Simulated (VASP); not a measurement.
# BN: transport in the constant relaxation-time approximation, 8 variants

BN, P6_3mc (no. 186), 4 atoms in the cell.

| Functional | Variation | Dense mesh (KPOINTS_ELPH) | Electron mobility at 300 K (cm^2/(V s)) | Hole mobility at 300 K (cm^2/(V s)) | Electrons less holes for that mobility (10^18 cm^-3) | Holes less electrons for that mobility (10^18 cm^-3) | Seebeck coefficient under electron doping at 300 K (uV/K) |
|---|---|---|---|---|---|---|---|
| PBE | as recommended | 52 × 52 × 28 | 39 | 23 | 10.00 | 10.00 | -240 |
| PBEsol | as recommended | 52 × 52 × 28 | 40 | 23 | 10.00 | 10.00 | -238 |
| LDA | as recommended | 52 × 52 × 28 | 40 | 23 | 10.00 | 10.00 | -238 |
| r2SCAN | as recommended | 52 × 52 × 28 | 41 | 24 | 10.00 | 10.00 | -236 |
| PBE | range of temperatures, another relaxation time | 52 × 52 × 28 | 20 | 12 | 10.00 | 10.00 | -240 |
| PBE | linear energy grid | 52 × 52 × 28 | 39 | 23 | 10.00 | 10.00 | -240 |
| PBE | band velocities written | 12 × 12 × 6 | 60 | 25 | 10.00 | 10.00 | -146 |
| PBE | carriers typed another way | 52 × 52 × 28 | 41 | 23 | 1.00 | 1.00 | -431 |

Limits: Conductivity, mobility and heat conductivity scale with the typed relaxation time, here the same at all temperatures, so the change of scattering with temperature is missing; convergence in the dense mesh isn't shown: a finer one can change the values by tens of percent, and electrons in a sharp valley severalfold.

## Input of the first row

INCAR:
```
PREC = Accurate
ENCUT = 520
EDIFF = 1E-8
LREAL = F
LASPH = T
LWAVE = F
LCHARG = F
ALGO = Normal
NELM = 100
ISMEAR = 0
SIGMA = 0.01
EFERMI = MIDGAP
GGA = PE
ELPH_MODE = TRANSPORT
ELPH_SCATTERING_APPROX = CRTA
TRANSPORT_RELAXATION_TIME = 1E-14
ELPH_ISMEAR = -24
ELPH_SELFEN_TEMPS = 100 200 300 400 500
ELPH_SELFEN_CARRIER_DEN = -1e21 -1e20 -1e19 1e19 1e20 1e21
TRANSPORT_NEDOS = 2001
ELPH_FERMI_NEDOS = 2001
KPAR = 4
```

KPOINTS:
```
k-points
0
Gamma
  9 9 5
```

KPOINTS_ELPH:
```
Automatic mesh
0
Gamma
  52 52 28
  0 0 0
```

POSCAR:
```
BN
1.0
    2.5539396017      0.0000000000      0.0000000000
   -1.2769698009      2.2117765748      0.0000000000
    0.0000000000      0.0000000000      4.2268550000
N B
2 2
Direct
    0.3333333333      0.6666666667      0.1252760000
    0.6666666667      0.3333333333      0.6252760000
    0.3333333333      0.6666666667      0.4997240000
    0.6666666667      0.3333333333      0.9997240000
```

Commands:
```
cat potpaw_PBE.64/N/POTCAR potpaw_PBE.64/B/POTCAR > POTCAR
mpirun -np 4 vasp_std > vasp.out
```

Changes of the last row against the first:
```
- ELPH_SELFEN_CARRIER_DEN = -1e21 -1e20 -1e19 1e19 1e20 1e21
+ ELPH_SELFEN_CARRIER_DEN_RANGE = -1e21 -1e17 5 1e17 1e21 5
```

VASP 6.6.1 took 171 s on 4 cores (AMD EPYC 9R45 (Zen 5)), a shared host.
